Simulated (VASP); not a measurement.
# Phonon-limited transport: cutoff changed after the potential, grids differ

Each of these inputs has this fault, where another one for the same material works.

| Material | Functional | What happens |
|---|---|---|
| BP, F-43m (no. 216) | PBE | stops |
| InP, F-43m (no. 216) | PBEsol | stops |
| C, Fd-3m (no. 227) | PBEsol | stops |
| GaP, F-43m (no. 216) | LDA | stops |

VASP's message in the first such case: «error: fft grid from phelel 24 24 24 different from wf 18 18 18».

The input for BP that works:

INCAR.step1:
```
SYSTEM = BP
PREC     = Accurate       ! precision mode
ENCUT    = 420            ! plane-wave cutoff, eV
EDIFF    = 1E-8           ! SCF threshold, eV
LREAL    = .FALSE.        ! projectors in reciprocal space
LASPH    = .TRUE.         ! aspherical terms in the spheres
LWAVE    = .FALSE.        ! write WAVECAR
LCHARG   = .FALSE.        ! write CHGCAR
ALGO     = Normal         ! electronic algorithm
NELM     = 100            ! most SCF steps
ISMEAR   = 0              ! smearing method
SIGMA    = 0.01           ! smearing width, eV
EFERMI   = MIDGAP       
GGA      = PE             ! functional
IBRION   = 2              ! ionic algorithm
ISIF     = 3              ! what is computed and relaxed
NSW      = 60             ! ionic steps
EDIFFG   = -0.001         ! ionic threshold
```

INCAR.step2, as INCAR.step1 but for:
```
- IBRION = 2
- ISIF = 3
- NSW = 60
- EDIFFG = -0.001
+ LEPSILON = .TRUE.
```

INCAR.step3:
```
SYSTEM = BP
PREC     = Accurate       ! precision mode
ENCUT    = 420            ! plane-wave cutoff, eV
EDIFF    = 1E-7           ! SCF threshold, eV
LREAL    = .FALSE.        ! projectors in reciprocal space
LASPH    = .TRUE.         ! aspherical terms in the spheres
LWAVE    = .FALSE.        ! write WAVECAR
LCHARG   = .FALSE.        ! write CHGCAR
ALGO     = Normal         ! electronic algorithm
NELM     = 100            ! most SCF steps
ISMEAR   = 0              ! smearing method
SIGMA    = 0.01           ! smearing width, eV
EFERMI   = MIDGAP       
GGA      = PE             ! functional
IBRION   = 6              ! ionic algorithm
NFREE    = 2            
POTIM    = 0.015          ! step
NSW      = 1              ! ionic steps
ELPH_POT_GENERATE= .TRUE.       
ELPH_POT_LATTICE= 0.0000000000 2.2733026608 2.2733026608 2.2733026608 0.0000000000 2.2733026608 2.2733026608 2.2733026608 0.0000000000
PHON_DIELECTRIC= 9.21259 0.00000 0.00000 0.00000 9.21259 0.00000 0.00000 0.00000 9.21259
PHON_BORN_CHARGES= 0.47697 0.00000 0.00000 0.00000 0.47697 0.00000 0.00000 0.00000 0.47697 -0.47697 0.00000 0.00000 0.00000 -0.47697 0.00000 0.00000 0.00000 -0.47697
KPAR     = 2             
```

INCAR.step4:
```
SYSTEM = BP
PREC     = Accurate       ! precision mode
ENCUT    = 420            ! plane-wave cutoff, eV
EDIFF    = 1E-8           ! SCF threshold, eV
LREAL    = .FALSE.        ! projectors in reciprocal space
LASPH    = .TRUE.         ! aspherical terms in the spheres
LWAVE    = .FALSE.        ! write WAVECAR
LCHARG   = .FALSE.        ! write CHGCAR
ALGO     = Normal         ! electronic algorithm
NELM     = 100            ! most SCF steps
ISMEAR   = 0              ! smearing method
SIGMA    = 0.01           ! smearing width, eV
EFERMI   = MIDGAP       
GGA      = PE             ! functional
ELPH_MODE= TRANSPORT    
ELPH_SCATTERING_APPROX= SERTA        
ELPH_ISMEAR= -24          
KPAR     = 8            
ELPH_SELFEN_CARRIER_DEN= -1e17 1e17   
ELPH_SELFEN_TEMPS= 200 300 400  
TRANSPORT_NEDOS= 501          
ELPH_FERMI_NEDOS= 2001         
ELPH_NBANDS= 12            
```

KPOINTS.step1:
```
k-points
0
Gamma
  11 11 11
```

KPOINTS.step2:
```
k-points
0
Gamma
  12 12 12
```

KPOINTS.step3:
```
Automatic mesh
0
Gamma
  2 2 2
  0 0 0
```

KPOINTS.step4:
```
k-points
0
Gamma
  7 7 7
```

KPOINTS_ELPH:
```
Automatic mesh
0
Gamma
  18 18 18
  0 0 0
```

POSCAR.step1:
```
BP
1.0
    0.0000000000      2.2690000000      2.2690000000
    2.2690000000      0.0000000000      2.2690000000
    2.2690000000      2.2690000000      0.0000000000
P B
1 1
Direct
    0.7500000000      0.7500000000      0.7500000000
    0.0000000000      0.0000000000      0.0000000000
```

POSCAR.step2:
```
P  B
 1.0000000000000000
     0.0000000000000000    2.2733026607778597    2.2733026607778597
     2.2733026607778597   -0.0000000000000000    2.2733026607778597
     2.2733026607778597    2.2733026607778597   -0.0000000000000000
 P   B
   1   1
Direct
  0.7500000000000000  0.7500000000000000  0.7500000000000000
  0.0000000000000000  0.0000000000000000 -0.0000000000000000
```

POSCAR.step3:
```
P  B
 1.0000000000000000
     0.0000000000000000    6.8199079823335786    6.8199079823335786
     6.8199079823335786    0.0000000000000000    6.8199079823335786
     6.8199079823335786    6.8199079823335786    0.0000000000000000
 P   B
  27  27
Direct
  0.2500000000000000  0.2500000000000000  0.2500000000000000
  0.2500000000000000  0.2500000000000000  0.5833333333333333
  0.2500000000000000  0.2500000000000000  0.9166666666666665
  0.2500000000000001  0.5833333333333334  0.2499999999999999
  0.2499999999999999  0.5833333333333334  0.5833333333333334
  0.2500000000000000  0.5833333333333333  0.9166666666666664
  0.2500000000000000  0.9166666666666665  0.2500000000000000
  0.2499999999999999  0.9166666666666664  0.5833333333333334
  0.2500000000000001  0.9166666666666669  0.9166666666666663
  0.5833333333333334  0.2500000000000001  0.2499999999999999
  0.5833333333333334  0.2499999999999999  0.5833333333333334
  0.5833333333333333  0.2500000000000000  0.9166666666666664
  0.5833333333333333  0.5833333333333333  0.2500000000000000
  0.5833333333333333  0.5833333333333333  0.5833333333333333
  0.5833333333333333  0.5833333333333333  0.9166666666666664
  0.5833333333333330  0.9166666666666663  0.2500000000000003
  0.5833333333333333  0.9166666666666664  0.5833333333333333
  0.5833333333333334  0.9166666666666669  0.9166666666666663
  0.9166666666666665  0.2500000000000000  0.2500000000000000
  0.9166666666666664  0.2499999999999999  0.5833333333333334
  0.9166666666666669  0.2500000000000001  0.9166666666666663
  0.9166666666666663  0.5833333333333330  0.2500000000000003
  0.9166666666666664  0.5833333333333333  0.5833333333333333
  0.9166666666666669  0.5833333333333334  0.9166666666666663
  0.9166666666666665  0.9166666666666665  0.2500000000000000
  0.9166666666666665  0.9166666666666665  0.5833333333333331
  0.9166666666666665  0.9166666666666665  0.9166666666666665
  0.0000000000000000  0.0000000000000000 -0.0000000000000000
  0.0000000000000000  0.0000000000000000  0.3333333333333333
  0.0000000000000000  0.0000000000000000  0.6666666666666665
  0.0000000000000000  0.3333333333333333 -0.0000000000000000
  0.0000000000000000  0.3333333333333333  0.3333333333333333
  0.0000000000000000  0.3333333333333333  0.6666666666666665
  0.0000000000000000  0.6666666666666665 -0.0000000000000000
  0.0000000000000000  0.6666666666666665  0.3333333333333333
  0.0000000000000000  0.6666666666666665  0.6666666666666665
  0.3333333333333333  0.0000000000000000 -0.0000000000000000
  0.3333333333333333  0.0000000000000000  0.3333333333333333
  0.3333333333333333  0.0000000000000000  0.6666666666666665
  0.3333333333333333  0.3333333333333333 -0.0000000000000000
  0.3333333333333333  0.3333333333333333  0.3333333333333333
  0.3333333333333333  0.3333333333333333  0.6666666666666665
  0.3333333333333333  0.6666666666666665 -0.0000000000000000
  0.3333333333333334  0.6666666666666665  0.3333333333333332
  0.3333333333333333  0.6666666666666665  0.6666666666666665
  0.6666666666666665  0.0000000000000000 -0.0000000000000000
  0.6666666666666665  0.0000000000000000  0.3333333333333333
  0.6666666666666665  0.0000000000000000  0.6666666666666665
  0.6666666666666665  0.3333333333333333 -0.0000000000000000
  0.6666666666666665  0.3333333333333334  0.3333333333333331
  0.6666666666666665  0.3333333333333333  0.6666666666666665
  0.6666666666666665  0.6666666666666665 -0.0000000000000000
  0.6666666666666665  0.6666666666666665  0.3333333333333333
  0.6666666666666665  0.6666666666666665  0.6666666666666665
```

Commands (each step's output is kept before the next begins):
```
cat potpaw_PBE.64/P/POTCAR potpaw_PBE.64/B/POTCAR > POTCAR
cp INCAR.step1 INCAR
cp KPOINTS.step1 KPOINTS
cp POSCAR.step1 POSCAR
mpirun -np 8 vasp_std > vasp.out
cp CONTCAR POSCAR
cp INCAR.step2 INCAR
cp KPOINTS.step2 KPOINTS
cp POSCAR.step2 POSCAR
mpirun -np 8 vasp_std > vasp.out
cp INCAR.step3 INCAR
cp KPOINTS.step3 KPOINTS
cp POSCAR.step3 POSCAR
mpirun -np 8 vasp_std > vasp.out
cp CONTCAR_ELPH POSCAR
cp INCAR.step4 INCAR
cp KPOINTS.step4 KPOINTS
mpirun -np 8 vasp_std > vasp.out
```

Changes against the working input:
```
(step 4)
- ENCUT = 420
+ ENCUT = 252
```

Run times: 12 timed runs behind this (inputs of 2 atoms; 4 unconverged or failed) lasted 3.6 min to 8.6 h of wall time each (median 16 min), on 8 MPI ranks of various Intel Xeon processors. For example: LDA relaxation, 2.7 h; PBEsol relaxation (2 runs), 3 to 8.2 h each; PBE relaxation, 8.6 h. This isn't a like-for-like benchmark. The hosts were shared with other jobs.
